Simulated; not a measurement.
**What moves the pressure of TiRu?**

```xyz
2
Lattice="3.0670 0.0000 0.0000 0.0000 3.0670 0.0000 0.0000 0.0000 3.0670" Properties=species:S:1:pos:R:3 pbc="T T T"
Ti    1.5335    1.5335    1.5335
Ru    0.0000    0.0000    0.0000
```

Atoms are numbered in the order listed.

The cell is COD entry 1527977, as deposited and not checked against the literature; nothing was relaxed.

Level of theory: DFT, PBE, all-electron LAPW, scalar-relativistic.

Sampling and basis: a Γ-centred 12×12×12 k mesh, Fermi–Dirac smearing of 0.05 eV, basis error target 0.5 meV/atom, no spin polarisation.

In this reference run the pressure is 3.1 GPa (positive in compression). Each change below is made alone, on the same k mesh, with fractional coordinates held unless an atom is moved; x, y and z are the Cartesian axes.

(1) Order the changes by the shift of the pressure, most negative first.
A. xy engineering shear strain of -1.5 %
B. volume scaled by 0.975
C. atom 1 (Ti) moved by (0.0000, 0.0000, 0.0800) Å
D. volume scaled by 1.025

Results:

(1) D (-5.3 GPa), A (0.0 GPa), C (+0.4 GPa), B (+6.1 GPa).

Time and hardware: 5 timed runs behind this (inputs of 2 atoms) took 26 s to 1.8 min of wall time each (median 43 s), on one thread of Arm Neoverse V1 (where recorded). Some hosts were shared with other jobs. The program was a development build.
